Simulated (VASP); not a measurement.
Runs of VASP 6.6.1 on Bi2Pd (Froodite). The structure is monoclinic, space group C2/m (No. 12). The conventional cell has a = 12.740 Å, b = 4.250 Å, c = 5.665 Å, α = 90.00°, β = 102.58°, γ = 90.00°. Bi (site symmetry m) has 3 Pd at 2.84 to 2.95 Å as nearest neighbours. Bi (site symmetry m) is surrounded by 4 Pd at 2.77 to 3.15 Å. Around Pd (site symmetry m) lie 7 Bi at 2.77 to 3.15 Å and 2 Pd at 2.92 Å. 

```tsv
level	gap on the mesh (eV)	pressure (GPa)	relaxed volume (Å³/atom)	largest force (eV/Å)
RPBE+D4	none	0.0	24.68	0.02
PBEsol+D4	none	0.0	24.10	0.01
RPBE+D3	none	0.0	(a)	0.01
revPBE+D3	none	0.0	24.82	0.01
```

Alike in all rows: task relaxation of cell and atoms; potentials or basis VASP PAW PBE potentials, release 64 (Bi_d, Pd); no spin polarisation; cell relaxed; k mesh 5 × 5 × 4; cutoff (eV) 600; smearing fermi-dirac 0.05 eV.

Task: Fill in the values left out.

Result: (a) 25.62.

Caveats: the PAW data sets were made with another functional, which shifts forces and pressure a little; spin-orbit coupling is left out, which moves the levels of the heavy elements; pairwise dispersion overbinds metals, which lowers pressure and volume.

A k mesh can miss the band edges, and the runs leave out spin-orbit coupling on Bi, Pd.

A gap of «none» marks a metal or a gap under the smearing width.

Wall-clock times with 6 atoms in the input: RPBE+D4 cell relaxation, 39 min; PBEsol+D4 cell relaxation, 51 min; revPBE+D3 cell relaxation, 55 min; RPBE+D3 cell relaxation, 60 min. They ran on one MPI rank of AMD EPYC 9R45 (Zen 5). Launch command: `mpirun -np 1 vasp_std > vasp.out`. Each time covers all that its run computed. The hosts were shared with other jobs.
